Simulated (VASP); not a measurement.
# Cu₂O: relaxation of the cell

Cu₂O, Pn-3m (no. 224), 6 atoms in the cell. R2SCAN; PAW potentials Cu, O (PBE set).

What the run is for: cell; Relaxation passes: 3.

## Input

INCAR.step1:
```
METAGGA = R2SCAN
ISMEAR = 0
SIGMA = 0.03
LWAVE = False
LCHARG = False
NSW = 80
PREC = Accurate
LASPH = True
LREAL = False
ALGO = Normal
EDIFF = 1E-7
NELM = 120
GGA_COMPAT = False
IBRION = 2
ISIF = 3
EDIFFG = -0.002
NELMIN = 4
ENCUT = 840
EFERMI = MIDGAP
LMIXTAU = True
KPAR = 8
POTIM = 0.5
```

INCAR.step4, as INCAR.step1 but for:
```
- NSW = 80
- IBRION = 2
- ISIF = 3
- EDIFFG = -0.002
- NELMIN = 4
- POTIM = 0.5
+ ISIF = 2
```

KPOINTS:
```
Automatic mesh
0
Gamma
  7 7 7
  0 0 0
```

POSCAR.step1:
```
Cu2O
1.0
    4.2600000000      0.0000000000      0.0000000000
    0.0000000000      4.2600000000      0.0000000000
    0.0000000000      0.0000000000      4.2600000000
Cu O
4 2
Direct
    0.7500000000      0.2500000000      0.7500000000
    0.7500000000      0.7500000000      0.2500000000
    0.2500000000      0.7500000000      0.7500000000
    0.2500000000      0.2500000000      0.2500000000
    0.5000000000      0.5000000000      0.5000000000
    0.0000000000      0.0000000000      0.0000000000
```

Commands (each step's output is kept before the next begins):
```
cat potpaw_PBE.64/Cu/POTCAR potpaw_PBE.64/O/POTCAR > POTCAR
cp INCAR.step1 INCAR
cp POSCAR.step1 POSCAR
mpirun -np 8 vasp_std > vasp.out
cp CONTCAR POSCAR
mpirun -np 8 vasp_std > vasp.out
cp CONTCAR POSCAR
mpirun -np 8 vasp_std > vasp.out
cp CONTCAR POSCAR
cp INCAR.step4 INCAR
mpirun -np 8 vasp_std > vasp.out
```

## Result

- Volume (A^3): 77.226
- Pressure left (GPa): -0.02
- Ionic steps: 5
- SCF steps in all: 102

Ionic steps (each pass sets up its plane waves anew for its first cell):

| Pass | Step | Energy (eV) | Volume (A^3/atom) | Pressure (GPa) | SCF steps |
|---|---|---|---|---|---|
| 1 | 1 | -58.23572 | 12.8848 | -0.16 | 21 |
| 1 | 2 | -58.23575 | 12.8615 | 0.07 | 9 |
| 1 | 3 | -58.23576 | 12.8710 | -0.01 | 9 |
| 2 | 4 | -58.23572 | 12.8710 | -0.02 | 21 |
| 3 | 5 | -58.23572 | 12.8710 | -0.02 | 21 |

The volume after each pass is 12.8710, 12.8710, 12.8710 A^3/atom.

VASP 6.6.1 took 188 s on 8 cores (Intel Xeon 6975P-C (Granite Rapids)), a shared host.
